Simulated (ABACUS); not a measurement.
# Ga2O3 (P1) in ABACUS: a series of runs

Runs on Ga2O3. Level: PBE. Tasks: single point.

Program: ABACUS 3.10.1. These are calculated values, not measurements. Logs are shortened: lines on timing, memory, paths and dates and some standing lists are left out, and cuts for length are marked.

### Step 1. The cell of the first run

The typed cell holds 10 atoms: a = 5.282 Å, b = 5.069 Å, c = 5.559 Å, α = 62.66°, β = 59.82°, γ = 57.09°.

### Step 2. Single point, PBE

INPUT

```
INPUT_PARAMETERS
suffix              Ga2O3
calculation         scf
basis_type          lcao
pseudo_dir          ./
orbital_dir         ./
symmetry            1
dft_functional      pbe
ecutwfc             100
pseudo_rcut         7
nspin               1
nbands              53
ks_solver           genelpa
smearing_method     fd
smearing_sigma      0.00367493
scf_thr             1e-07
scf_nmax            100
mixing_type         broyden
mixing_beta         0.7
cal_force           1
cal_stress          1
out_mul             1
out_chg             1
out_pot             2
out_elf             1
```

STRU

```
ATOMIC_SPECIES
Ga 69.7230 Ga.upf
O 15.9990 O.upf

NUMERICAL_ORBITAL
Ga_confined-atom_8au_2s2p2d.orb
O_confined-atom_6au_2s2p1d.orb

LATTICE_CONSTANT
1.8897261246

LATTICE_VECTORS
2.5879344300 1.4654706900 4.3651750000
-2.3591855900 1.5418598700 4.2133677300
0.1805294000 -3.3803639000 4.4090976800

ATOMIC_POSITIONS
Direct

Ga
0.0
4
0.3249716100 0.3703114500 0.3519828200 1 1 1
0.1472539800 0.1444032200 0.1397379000 1 1 1
0.6408440500 0.6581364900 0.6333663000 1 1 1
0.8465612600 0.8593385000 0.8563770900 1 1 1

O
0.0
6
0.5572311100 0.9595837400 0.2478168800 1 1 1
0.2492532400 0.5542121100 0.9476260700 1 1 1
0.9584709700 0.2475453700 0.5499700200 1 1 1
0.4495668700 0.0408968600 0.7539059100 1 1 1
0.7462856700 0.4362255500 0.0805447400 1 1 1
0.0795612400 0.7293467100 0.4386722800 1 1 1
```

KPT

```
K_POINTS
0
Gamma
7 7 6 0 0 0
```

Potentials or basis: PseudoDojo NC SR 0.4.1 PBE standard, DZP LCAO (the cutoffs set its grid).

Started as:

```console
> OMP_NUM_THREADS=1 mpirun -np 4 abacus > log
```

running log:

```text
ABACUS v3.10.1

               Atomic-orbital Based Ab-initio Computation at UStc

 ------------------------------------------------------------------------------------

 READING GENERAL INFORMATION
                           global_out_dir = OUT.Ga2O3/
                           global_in_card = INPUT
                               pseudo_dir = ./
                              orbital_dir = ./
                                    DSIZE = 4
                                    GSIZE = 1

 READING UNITCELL INFORMATION
                                    ntype = 2
                  lattice constant (Bohr) = 1.88973
              lattice constant (Angstrom) = 1

 READING ATOM TYPE 1
                               atom label = Ga
                      L=0, number of zeta = 2
                      L=1, number of zeta = 2
                      L=2, number of zeta = 2
             number of atom for this type = 4

 READING ATOM TYPE 2
                               atom label = O
                      L=0, number of zeta = 2
                      L=1, number of zeta = 2
                      L=2, number of zeta = 1
             number of atom for this type = 6

                        TOTAL ATOM NUMBER = 10
DIRECT COORDINATES
    atom                   x                   y                   z     mag                  vx                  vy                  vz
taud_Ga1            0.3249716100        0.3703114500        0.3519828200  0.0000        0.0000000000        0.0000000000        0.0000000000
taud_Ga2            0.1472539800        0.1444032200        0.1397379000  0.0000        0.0000000000        0.0000000000        0.0000000000
taud_Ga3            0.6408440500        0.6581364900        0.6333663000  0.0000        0.0000000000        0.0000000000        0.0000000000
taud_Ga4            0.8465612600        0.8593385000        0.8563770900  0.0000        0.0000000000        0.0000000000        0.0000000000
taud_O1            0.5572311100        0.9595837400        0.2478168800  0.0000        0.0000000000        0.0000000000        0.0000000000
taud_O2            0.2492532400        0.5542121100        0.9476260700  0.0000        0.0000000000        0.0000000000        0.0000000000
taud_O3            0.9584709700        0.2475453700        0.5499700200  0.0000        0.0000000000        0.0000000000        0.0000000000
taud_O4            0.4495668700        0.0408968600        0.7539059100  0.0000        0.0000000000        0.0000000000        0.0000000000
taud_O5            0.7462856700        0.4362255500        0.0805447400  0.0000        0.0000000000        0.0000000000        0.0000000000
taud_O6            0.0795612400        0.7293467100        0.4386722800  0.0000        0.0000000000        0.0000000000        0.0000000000

                          Volume (Bohr^3) = 704.578
                             Volume (A^3) = 104.408
[... 231 lines left out ...]
             meshcell numbers in big cell = [ 4, 4, 3 ]
                        extended fft grid = [ 17, 17, 22 ]
                dimension of extened grid = [ 51, 51, 69 ]
                            UnitCellTotal = 75
              Atom number in sub-FFT-grid = 10
    Local orbitals number in sub-FFT-grid = 150
                                ParaV.nnr = 123071
                                 init_chg = atomic

 LCAO ALGORITHM --------------- ION=   1  ELEC=   1--------------------------------

 Density error is 0.11485725489
----------------------------------------------------------
     Energy           Rydberg                 eV
----------------------------------------------------------
 E_KohnSham     -809.3668514577      -11012.0009521444
 E_Harris       -808.1843680608      -10995.9124401557
 E_Fermi        0.5786487665         7.8729203649
----------------------------------------------------------
[... 124 lines left out ...]
 Density error is 6.27451633347e-08
----------------------------------------------------------
     Energy           Rydberg                 eV
----------------------------------------------------------
 E_KohnSham     -810.3274465720      -11025.0705191691
 E_KS(sigma->0) -810.3274465710      -11025.0705191561
 E_Harris       -810.3274453499      -11025.0705025422
 E_band         -1.7358989090        -23.6181163139
 E_one_elec     -240.6341159340      -3273.9951098953
 E_Hartree      201.8146353241       2745.8289802005
 E_xc           -218.2916277835      -2970.0099635504
 E_Ewald        -553.2163381767      -7526.8944258980
 E_entropy(-TS) -0.0000000019        -0.0000000260
 E_descf        0.0000000000         0.0000000000
 E_exx          0.0000000000         0.0000000000
 E_Fermi        0.7487096239         10.1867170331
----------------------------------------------------------

 charge density convergence is achieved
 final etot is -11025.070519 eV
 EFERMI = 10.186717033 eV
The vacuum level is 6.0107043371 eV

 STATE ENERGY(eV) AND OCCUPATIONS    NSPIN == 1
 1/148 kpoint (Cartesian) = 0.0000 0.0000 0.0000 (2974 pws)
       1       -9.70640     0.00680272
       2       -8.36785     0.00680272
       3       -8.03166     0.00680272
       4       -7.91801     0.00680272
       5       -7.56268     0.00680272
       6       -7.08942     0.00680272
[... 320 lines left out ...]
      52        18.9656    7.61525e-79
      53        19.8939    6.58164e-87

[... levels at 142 further k points ...]

 correction force for each atom along direction 1 is 2.53478e-07
 correction force for each atom along direction 2 is 1.24943e-07
 correction force for each atom along direction 3 is 7.31565e-07
------------------------------------------------------------------------------------------
 TOTAL-FORCE (eV/Angstrom)
------------------------------------------------------------------------------------------
                       Ga1         4.9030800656         1.4971012919        -0.4611417980
                       Ga2         0.0063633169        -0.4852456882        -0.8448186147
                       Ga3        -0.0691681194        -0.6000442053        -1.1055373490
                       Ga4         0.6007227261        -0.1178639414         0.6052974387
                        O1         0.0616503970        -0.1674626998        -0.5072871421
                        O2        -0.3298694390         0.4397904948        -0.2303606096
                        O3        -0.5065188968        -1.0010110269        -0.7024872965
                        O4         0.0535000499         0.0621738880         0.7614640846
                        O5        -0.0319011181         0.7794514940        -0.1551892536
                        O6        -4.6878589822        -0.4068896072         2.6400605402
------------------------------------------------------------------------------------------

----------------------------------------------------------------
 TOTAL-STRESS (KBAR)
----------------------------------------------------------------
        94.3720559561        33.0129957765       -98.3082890641
        33.0129957765      -184.4650192272        33.5057654860
       -98.3082890641        33.5057654860       149.2415524465
----------------------------------------------------------------
 TOTAL-PRESSURE: 19.716196 KBAR

 --------------------------------------------
 !FINAL_ETOT_IS -11025.0705191691049549 eV
 --------------------------------------------
```

stdout:

```text
ABACUS v3.10.1

               Atomic-orbital Based Ab-initio Computation at UStc

%%%%%%%%%%%%%%%%%%%%%%%%%%%%%%%%%%%%%%%%%%%%%%%%%%%%%%%%%%%%%%%%%%%%%%%%%%%%%%%%%%%%%%%%%%%%%%%%%%%%%%%%%
 Warning: the number of valence electrons in pseudopotential > 3 for Ga: [Ar] 3d10 4s2 4p1
[... 39 lines left out ...]
 TOTAL-STRESS (KBAR)
----------------------------------------------------------------
        94.3720559561        33.0129957765       -98.3082890641
        33.0129957765      -184.4650192272        33.5057654860
       -98.3082890641        33.5057654860       149.2415524465
----------------------------------------------------------------
 TOTAL-PRESSURE: 19.716196 KBAR
```

Run time: 38 s. Hardware: 4 MPI ranks of Intel Xeon 6975P-C (Granite Rapids), shared host; peak memory 0.84 GiB.

What came out:

```
Free energy            : -11025.0705 eV
Pressure               : 2.0 GPa
Largest force          : 5.396 eV/Å
Band gap on the k mesh : 1.43 eV, indirect (least direct gap 1.47 eV)
Mulliken charges       : Ga +0.80, +0.86, +0.88, +0.87; O -0.56, -0.60, -0.58, -0.59, -0.52 e
```

Forces on the atoms (eV/Å):
```
Ga   4.903  1.497 -0.461
Ga   0.006 -0.485 -0.845
Ga  -0.069 -0.600 -1.106
Ga   0.601 -0.118  0.605
O    0.062 -0.167 -0.507
O   -0.330  0.440 -0.230
O   -0.507 -1.001 -0.702
O    0.054  0.062  0.761
O   -0.032  0.779 -0.155
O   -4.688 -0.407  2.640
```

Stress tensor (GPa, compression positive):
```
  9.44   3.30  -9.83
  3.30 -18.45   3.35
 -9.83   3.35  14.92
```

Caveat: the atomic orbitals were generated for these runs and aren't a published set; Mulliken charges move with the basis; an odd mesh through Γ misses points on the zone boundary, where band edges often lie; the basis of atomic orbitals isn't converged, which shifts pressures, moduli and gaps; forces of over 1 eV/Å show positions far from the minimum, so gaps and moduli don't describe the material at rest.

(Part 1 of 2 ends here.)
